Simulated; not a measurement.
# NaFeO2 (R-3m): notebook

Aim: see how the results for NaFeO2 move with the level of theory and the settings. Levels: PBEsol, RPBE, revPBE, BLYP, r2SCAN. Tasks: band structure.

All numbers are computed with an electronic-structure code; they aren't measurements. Logs are shortened: lines on timing, memory, paths and dates and some standing lists are left out, and cuts for length are marked.

**1. Starting point**

Symmetry: R-3m, No. 166, trigonal system. Conventional cell: a = 3.018 Å, b = 3.018 Å, c = 16.011 Å, α = 90.00°, β = 90.00°, γ = 120.00°. Around Fe (site symmetry -3m) lie 6 O at 2.06 Å. Na (site symmetry -3m) is surrounded by 6 O at 2.35 Å. O (site symmetry 3m) has 3 Fe at 2.06 Å and 3 Na at 2.35 Å as nearest neighbours.

The cell is a database's computed one.

**2. Band structure, PBEsol, collinear spin, ferromagnetic start**

File input.yaml:

```yaml
crystal:
  lattice:
    - [1.5090029946, 0.8712232851, 5.337054717]
    - [-1.5090029946, 0.8712232851, 5.337054717]
    - [0.0, -1.7424465703, 5.337054717]
  atoms:
    - { symbol: Fe, position: [0.5, 0.5, 0.5], spin: 3.0 }
    - { symbol: Na, position: [0.0, 0.0, 0.0] }
    - { symbol: O, position: [0.23486116, 0.23486116, 0.23486116] }
    - { symbol: O, position: [0.76513884, 0.76513884, 0.76513884] }
hamiltonian:
  xc: pbesol
  pseudopotentials: { kind: paw }
magnetization:
  spin_polarized: true
kpoints:
  mp_grid: { grid: [7, 7, 7] }
  band_path:
    path:
      - [[0.0, 0.0, 0.0], [0.5, 0.0, 0.0], [0.5, 0.1844316326, -0.1844316326]]
      - [[0.8155683674, 0.5, 0.1844316326], [0.5, 0.5, 0.5], [0.0, 0.0, 0.0], [0.3422158163, 0.0, -0.3422158163]]
      - [[0.6577841837, 0.3422158163, 0.0], [0.5, 0.5, 0.0], [0.6577841837, 0.6577841837, 0.1844316326], [0.5, 0.5, 0.5]]
      - [[0.5, 0.0, 0.0], [0.8155683674, 0.3422158163, 0.3422158163]]
    npoints: 14
scf:
  occupations: { method: fermi_dirac, width: 0.05 }
  n_extra_bands: 10
output:
  forces: true
  stress: true
  eigenvalues: true
  fatbands: false
```

Potentials or basis: built-in PAW.

Command:

```sh
$ dft run input.yaml --threads 2 --pin off --max-ram 5632MiB --backend cpu --events-out ev --progress --plain --runs-dir out
```

The log of the run:

```text
Warning: RAYON_NUM_THREADS=2 ignored (pool sized by the plan → 2); use --threads N
basis.fft_grid_basis auto: the FFT boxes are laid along the combinations [[1, 0, -1], [0, 1, -1], [0, 0, 1]] of the cell's own vectors, 3.018, 3.018 and 5.614 Å long. The dense box has 24×24×40 points. Along the cell's own vectors, as sized, it would have 40×40×40, 2.78 times as many. Of the 12 symmetry operations that the crystal satisfies within crystal.symmetry.tolerance (time reversal apart; of a slab, those that keep its plane) the dense box along the cell's own vectors carries 12, and the one as laid loses 8 of those. basis.fft_grid_basis: typed keeps the cell's own vectors: state it where this run's energies or levels are differenced outside the engine with another run's, or held beside a run that keeps those vectors.
scf.n_extra_bands = 10 over 19 filled bands (N_el = 37.0): the run solves 29 bands
Engine: dft, aarch64-unknown-linux-gnu
Pseudopotentials: kind: paw
Pseudopotential: Fe, paw, valence charge 16, recommended cutoff 420 eV (normal), Fe.paw
Pseudopotential: Na, paw, valence charge 9, recommended cutoff 420 eV (normal), Na.paw
Pseudopotential: O, paw, valence charge 6, recommended cutoff 420 eV (normal), O.paw
Functional definition: PBEsol
  exchange = pbesol_x
  correlation = pbesol_c
Crystal: 4 atoms, lattice volume = 42.099 Å³
Basis set: ecut = 420 eV, 809 PW (Γ), FFT grids on a1−a3, a2−a3, a3, exchange–correlation on 48×48×80 points (8 copies of the dense FFT grid, shifted against one another)
Bands: 29, of which v1, the nominal top of the filled ones, is band 19 counted from 1 (18 counted from 0)
Symmetry: 12 space group operations
Space group: R-3m (ITA 166), of the structure as read, at distance tolerance 3.5e-5 Å
Magnetic group: BNS 166.97 (UNI 1327), of the structure as read, at distance tolerance 3.5e-5 Å
k-points: 44 of 343
Non-local potential: Fe, projectors of the file, l = 0: 3, l = 1: 2, l = 2: 3, l = 3: 1
Non-local potential: Na, projectors of the file, l = 0: 3, l = 1: 2, l = 2: 1
Non-local potential: O, projectors of the file, l = 0: 2, l = 1: 2, l = 2: 1
PAW form: soft (Blöchl's): semilocal exchange-correlation on the pseudo side does not see the compensation charge
PAW frozen core: Fe, regenerated for the run's functional, and the local potential with it (the file was generated under x = pbe(κ = 0.804, μ = 0.2195149727645171), c = pbe(β = 0.06672455060314922))
PAW frozen core: Na, regenerated for the run's functional, and the local potential with it (the file was generated under x = pbe(κ = 0.804, μ = 0.2195149727645171), c = pbe(β = 0.06672455060314922))
PAW frozen core: O, regenerated for the run's functional, and the local potential with it (the file was generated under x = pbe(κ = 0.804, μ = 0.2195149727645171), c = pbe(β = 0.06672455060314922))
PAW one-centre angular grid: Fe, 590 points (default); XC on 64 Gauss nodes
PAW one-centre angular grid: Na, 110 points (default); XC on 64 Gauss nodes
PAW one-centre angular grid: O, 110 points (default); XC on 64 Gauss nodes
Initial density: superposition of atomic densities (chi_scale 0.1, normalization cell, long waves kept (reshape's long-wave potential 0.11 eV rms))
Starting moments: Σ|m| = 3 μB on 1 of 4 sites
Initial wavefunctions: pseudopotential atomic-orbital guess
Functional: x = pbesol(κ = 0.804, μ = 0.12345679012345678), c = pbesol(β = 0.046)
SCF iter   1: F=—  HF=-7047.176559 eV  |F-HF|=—  |Δ(HF+E_count)|=         —  Δρ=7.38e-2 (↑7.38e-2 ↓5.39e-2)  dr2=4.12e0  dr2_m=3.51e-1  M=3.246 μB ∫|m|=3.246 μB  β_m=0.30  ethr=3.10e-3  ⟨swp⟩=5.4  Hψ=10589  notcnv=0  defer=22
Mixer restart at iter 1: flushing history
preconditioner: auto → Kerker (q_TF=auto, 2.670 Å⁻¹)  [metal: Δε(μ)=0.009 eV  Ē_g=19.707 eV  σ=0.050 eV  W_gap=0.04  n_scr=16 (ndim 8)  ℏωp=29.7 eV  f_vac=0.000  D(μ)=5.13/eV (n_scr^D=66)]
spin=Collinear: Kerker preconditioning applied to the charge; magnetization (m = ρ↑ − ρ↓) channel mixes plain (no charge-response kernel on spin).
SCF iter   2: F=—  HF=-7047.139523 eV  |F-HF|=—  |Δ(HF+E_count)|=   3.70e-2  Δρ=6.92e-2 (↑6.92e-2 ↓6.75e-2)  dr2=1.05e0  dr2_m=1.59e0  M=4.191 μB ∫|m|=4.191 μB  β_m=0.51  ethr=3.10e-3  ⟨swp⟩=2.8  Hψ=5120  notcnv=0  defer=284
SCF iter   3: F=—  HF=-7046.992337 eV  |F-HF|=—  |Δ(HF+E_count)|=   1.47e-1  Δρ=5.65e-2 (↑4.89e-2 ↓5.65e-2)  dr2=6.72e-1  dr2_m=9.89e-1  M=4.541 μB ∫|m|=4.541 μB  β_m=0.45  ethr=2.85e-3  ⟨swp⟩=2.0  Hψ=3537  notcnv=0  defer=293
SCF iter   4: F=—  HF=-7046.860928 eV  |F-HF|=—  |Δ(HF+E_count)|=   1.31e-1  Δρ=2.67e-2 (↑2.45e-2 ↓2.67e-2)  dr2=2.83e-1  dr2_m=2.21e-1  M=4.607 μB ∫|m|=4.607 μB  β_m=0.70  ethr=1.82e-3  ⟨swp⟩=2.0  Hψ=3184  notcnv=0  defer=293
SCF iter   5: F=—  HF=-7046.759784 eV  |F-HF|=—  |Δ(HF+E_count)|=         —  Δρ=5.36e-3 (↑4.54e-3 ↓5.36e-3)  dr2=3.10e-2  dr2_m=6.18e-3  M=4.835 μB ∫|m|=4.839 μB  β_m=0.70  ethr=7.66e-4  ⟨swp⟩=2.4  Hψ=4043  notcnv=0  defer=289
Mixer restart at iter 5: flushing history
SCF iter   6: F=—  HF=-7046.760465 eV  |F-HF|=—  |Δ(HF+E_count)|=   6.81e-4  Δρ=4.95e-3 (↑3.33e-3 ↓4.95e-3)  dr2=1.55e-2  dr2_m=5.36e-3  M=4.791 μB ∫|m|=4.795 μB  β_m=0.85  ethr=8.37e-5  ⟨swp⟩=2.3  Hψ=3353  notcnv=0  defer=289
SCF iter   7: F=—  HF=-7046.764252 eV  |F-HF|=—  |Δ(HF+E_count)|=   3.79e-3  Δρ=3.24e-3 (↑2.12e-3 ↓3.24e-3)  dr2=5.16e-3  dr2_m=2.21e-3  M=4.744 μB ∫|m|=4.748 μB  β_m=0.71  ethr=4.19e-5  ⟨swp⟩=2.1  Hψ=3746  notcnv=0  defer=286
SCF iter   8: F=—  HF=-7046.762734 eV  |F-HF|=—  |Δ(HF+E_count)|=   1.52e-3  Δρ=1.18e-3 (↑7.53e-4 ↓1.18e-3)  dr2=1.16e-3  dr2_m=4.82e-5  M=4.723 μB ∫|m|=4.727 μB  β_m=0.85  ethr=1.40e-5  ⟨swp⟩=2.1  Hψ=3875  notcnv=0  defer=286
SCF iter   9: F=—  HF=-7046.763073 eV  |F-HF|=—  |Δ(HF+E_count)|=   3.39e-4  Δρ=5.68e-4 (↑5.68e-4 ↓4.87e-4)  dr2=2.66e-4  dr2_m=8.14e-5  M=4.726 μB ∫|m|=4.730 μB  β_m=0.87  ethr=3.12e-6  ⟨swp⟩=2.1  Hψ=4334  notcnv=0  defer=286
SCF iter  10: F=—  HF=-7046.763053 eV  |F-HF|=—  |Δ(HF+E_count)|=   1.97e-5  Δρ=6.68e-4 (↑2.46e-4 ↓6.68e-4)  dr2=3.39e-4  dr2_m=4.19e-5  M=4.730 μB ∫|m|=4.734 μB  β_m=0.93  ethr=7.18e-7  ⟨swp⟩=2.0  Hψ=4243  notcnv=0  defer=286
SCF iter  11: F=—  HF=-7046.763044 eV  |F-HF|=—  |Δ(HF+E_count)|=   9.07e-6  Δρ=2.27e-4 (↑9.10e-5 ↓2.27e-4)  dr2=1.65e-5  dr2_m=6.07e-6  M=4.729 μB ∫|m|=4.733 μB  β_m=0.86  ethr=7.18e-7  ⟨swp⟩=2.2  Hψ=3345  notcnv=0  defer=286
SCF iter  12: F=—  HF=-7046.763042 eV  |F-HF|=—  |Δ(HF+E_count)|=   2.41e-6  Δρ=2.39e-5 (↑1.93e-5 ↓2.39e-5)  dr2=1.00e-6  dr2_m=2.17e-8  M=4.729 μB ∫|m|=4.733 μB  β_m=0.91  ethr=4.45e-8  ⟨swp⟩=2.3  Hψ=3984  notcnv=0  defer=286
SCF iter  13: F=—  HF=-7046.763042 eV  |F-HF|=—  |Δ(HF+E_count)|=   3.34e-7  Δρ=2.88e-5 (↑1.49e-5 ↓2.88e-5)  dr2=4.37e-7  dr2_m=1.20e-7  M=4.729 μB ∫|m|=4.734 μB  β_m=0.95  ethr=2.71e-9  ⟨swp⟩=2.5  Hψ=3900  notcnv=0  defer=286
SCF iter  14: F=—  HF=-7046.763042 eV  |F-HF|=—  |Δ(HF+E_count)|=   5.05e-8  Δρ=7.73e-6 (↑4.95e-6 ↓7.73e-6)  dr2=2.83e-8  dr2_m=1.11e-8  M=4.729 μB ∫|m|=4.733 μB  β_m=0.98  ethr=1.18e-9  ⟨swp⟩=2.1  Hψ=3083  notcnv=0  defer=286
SCF iter  15: F=-7046.763042 eV  HF=-7046.763042 eV  |F-HF|=3.64e-9  |Δ(HF+E_count)|=   5.28e-9  Δρ=3.24e-6 (↑3.15e-6 ↓3.24e-6)  dr2=5.88e-9  dr2_m=2.24e-9  M=4.729 μB ∫|m|=4.733 μB  ethr=7.65e-11  ⟨swp⟩=7.4  Hψ=10612  notcnv=0
SCF 1 converged in 15 iterations: F = -7046.763042 eV  dr2 = 5.88e-9
NSCF: frozen V_eff on 130 k-points
SCF converged after 15 iterations
Magnetization: 4.7295 μB (20.8647 up, 16.1353 down)
Absolute magnetization: 4.7335 μB (∫|ρ↑−ρ↓|, with the PAW one-centre terms)
Spin contamination: 0.0154 ħ² per cell (⟨S²⟩ above its minimum at these occupations)
Per-site moments (μB) at R_I (Å): [(3.688056975749543, 0.848217481533292), (0.00928053527000362, 0.969327456083251), (0.33219649082477926, 0.8482174815332924), (0.33219649082478003, 0.848217481533292)]
Free energy (F): -7046.763042 eV
Harris-Foulkes:  -7046.763042 eV  (|F-HF|=3.64e-9)
Internal energy: -7046.742545 eV  (E = F + TS)
E sigma→0 (E₀):  -7046.752794 eV
Entropy (-TS):   -0.020497 eV (-5.124 meV/atom)
Fermi energy:    9.483492 eV
--- Per-component energies (eV) ---
  E_band       = -518.017310
  E_kinetic    = 807.062839
  E_local      = -4493.811922  (includes V_loc(G=0)·N_el)
  E_nonlocal   = 440.602455
  E_hartree    = 1759.522036
  E_xc         = -298.574074
  E_vxc        = -384.605839  (∫ρ·V_xc dr)
  E_paw        = -1893.355309  (= ΣΔE_a)
  E_vpaw       = -406.315165  (= ΣTr[D̂ρ^β])
  E_aug_tail   = 0.005432  (compensation charges beyond the density's cutoff)
  E_ewald      = -3368.498473
  E_core_change = 0.304471  (= ΣΔE_core)
  E_smearing   = -0.020497  (= −TS)
  E_closure    = 0.000000  (closes the sum)
  Σ components = -7046.763042   (vs F -7046.763042, Δ=0.00e0)
--- Forces (eV/Å), atoms counted from 1 ---
  atom   1  Fe    -0.00000000    -0.00000000     0.00000000
  atom   2  Na    -0.00000000     0.00000000    -0.00000000
  atom   3  O     -0.00000000     0.00000000    -0.11819182
  atom   4  O      0.00000000    -0.00000000     0.11819182
  max |Σ_I F_I| component: 1.39e-17 eV/Å
--- Stress (GPa, compression-positive) ---
       -1.543111       0.000000       0.000000
        0.000000      -1.543111      -0.000000
        0.000000      -0.000000      -0.025405
  P = ⅓ Tr σ = -1.0372 GPa (-10.372 kbar)
--- Band table (eV; the first three rows and the last of 88) ---
  k-point 0 ↑: bands = ["-80.8266", "-46.9470", "-46.9470", "-46.9199", "-40.7978", "-12.9812", "-12.8139", "-12.8139", "-9.6252", "-8.2032", "2.6930", "3.6274", "3.6274", "5.5674", "5.5674", "6.7399", "7.1631", "7.3597", "7.3597", "9.5350", "9.5350", "12.3859", "16.1326", "18.4054", "24.8497", "24.8497", "25.9627", "26.1548", "26.5531"]
  k-point 1 ↑: bands = ["-80.8258", "-46.9554", "-46.9490", "-46.9187", "-40.7934", "-12.9587", "-12.8702", "-12.8236", "-9.4254", "-8.2147", "2.9723", "3.5259", "3.7522", "5.1771", "5.3828", "6.3812", "7.1407", "7.3175", "7.3994", "8.9883", "9.4417", "13.3562", "16.9441", "18.5789", "23.0521", "23.5796", "25.2288", "26.0599", "26.6274"]
  k-point 2 ↑: bands = ["-80.8241", "-46.9743", "-46.9537", "-46.9159", "-40.7834", "-12.9905", "-12.9057", "-12.8453", "-8.9574", "-8.2352", "3.2240", "3.8037", "3.9604", "4.0720", "5.2572", "6.1176", "6.6861", "7.1438", "7.1517", "8.5694", "9.3751", "15.2343", "17.9405", "19.2060", "20.8556", "21.7834", "25.0165", "25.6961", "26.1180"]
  k-point 43 ↓: bands = ["-76.2565", "-42.4830", "-42.4740", "-42.4656", "-40.7853", "-12.9529", "-12.8577", "-12.8148", "-8.6629", "-7.8287", "4.6401", "4.9769", "5.6803", "6.9002", "7.1212", "7.5044", "9.6329", "9.8832", "10.4131", "11.5702", "12.0590", "15.6555", "16.0999", "19.3129", "22.9818", "24.4729", "25.9552", "26.1909", "27.7199"]
```

It took 6.8 s on 2 threads of Arm Neoverse V2, shared host; peak memory 0.39 GiB.

What came out:

| Quantity | Value |
| --- | --- |
| Free energy | -7046.7630 eV |
| Pressure | -1.0 GPa |
| Largest force | 0.118 eV/Å |
| Band gap on the k mesh | none (metal or under the smearing width) |
| Net moment | 4.73 μB per cell |
| Absolute moment | 4.73 μB per cell |
| Site moments | Fe +3.69; Na +0.01; O +0.33 μB |

Forces in eV/Å, atoms in the order of the input:
```
Fe   0.000  0.000  0.000
Na   0.000  0.000  0.000
O    0.000  0.000 -0.118
O    0.000  0.000  0.118
```

Levels at the corners of the path, in eV from the Fermi level:
Spin up:
```csv
point,band 19,band 20,band 21,band 22,band 23,band 24
Γ,-2.12,0.05,0.05,2.90,6.65,8.92
L,-2.85,-0.59,-0.04,8.16,8.23,9.19
B1,-2.58,-0.60,-0.54,8.51,9.03,10.20
B,-2.58,-0.60,-0.54,8.51,9.03,10.20
Z,-2.19,0.11,0.11,4.99,5.17,8.67
Γ,-2.12,0.05,0.05,2.90,6.65,8.92
X,-2.62,-0.60,-0.55,8.59,8.99,10.32
Q,-2.62,-0.60,-0.55,8.59,8.99,10.32
F,-2.93,-0.37,-0.03,6.62,8.71,9.17
P1,-2.84,-0.46,-0.03,6.88,8.69,9.18
Z,-2.19,0.11,0.11,4.99,5.17,8.67
L,-2.85,-0.59,-0.04,8.16,8.23,9.19
P,-2.84,-0.46,-0.03,6.88,8.69,9.18
```
Spin down:
| point | band 12 | band 13 | band 14 | band 15 | band 16 | band 17 | band 18 | band 19 | band 20 | band 21 |
| --- | --- | --- | --- | --- | --- | --- | --- | --- | --- | --- |
| Γ | -3.91 | -3.91 | -1.73 | -1.53 | -1.53 | 0.08 | 0.08 | 0.73 | 2.61 | 2.61 |
| L | -4.77 | -3.64 | -3.63 | -2.89 | -2.71 | -0.03 | 0.72 | 0.90 | 2.32 | 2.61 |
| B1 | -4.99 | -4.59 | -3.49 | -3.19 | -3.03 | 0.33 | 0.85 | 0.86 | 2.27 | 2.31 |
| B | -4.99 | -4.59 | -3.49 | -3.19 | -3.03 | 0.33 | 0.85 | 0.86 | 2.27 | 2.31 |
| Z | -3.88 | -3.88 | -3.04 | -1.60 | -1.60 | 0.09 | 0.09 | 0.77 | 2.66 | 2.66 |
| Γ | -3.91 | -3.91 | -1.73 | -1.53 | -1.53 | 0.08 | 0.08 | 0.73 | 2.61 | 2.61 |
| X | -4.82 | -4.72 | -3.45 | -3.20 | -3.09 | 0.33 | 0.86 | 0.86 | 2.27 | 2.30 |
| Q | -4.82 | -4.72 | -3.45 | -3.20 | -3.09 | 0.33 | 0.86 | 0.86 | 2.27 | 2.30 |
| F | -4.85 | -3.63 | -3.35 | -2.72 | -2.57 | -0.17 | 0.72 | 0.90 | 2.46 | 2.62 |
| P1 | -4.85 | -3.63 | -3.41 | -2.71 | -2.62 | -0.14 | 0.72 | 0.90 | 2.39 | 2.62 |
| Z | -3.88 | -3.88 | -3.04 | -1.60 | -1.60 | 0.09 | 0.09 | 0.77 | 2.66 | 2.66 |
| L | -4.77 | -3.64 | -3.63 | -2.89 | -2.71 | -0.03 | 0.72 | 0.90 | 2.32 | 2.61 |
| P | -4.85 | -3.63 | -3.41 | -2.71 | -2.62 | -0.14 | 0.72 | 0.90 | 2.39 | 2.62 |

Caveat: the pressure holds a Pulay correction of +0.6 GPa for the finite cutoff; a cell with one magnetic atom can't hold antiferromagnetic order, which such compounds often take; semilocal functionals often make such compounds metallic where correlation or magnetic order opens a gap, which also shifts bond lengths; the PAW data sets come from PBE, with cores solved anew for the run's functional, which leaves a small shift of forces and pressure. With open d or f shells a metallic result of PBEsol can be an artefact of self-interaction; +U or a hybrid may open a gap.

(Continued in part 2 of 3.)
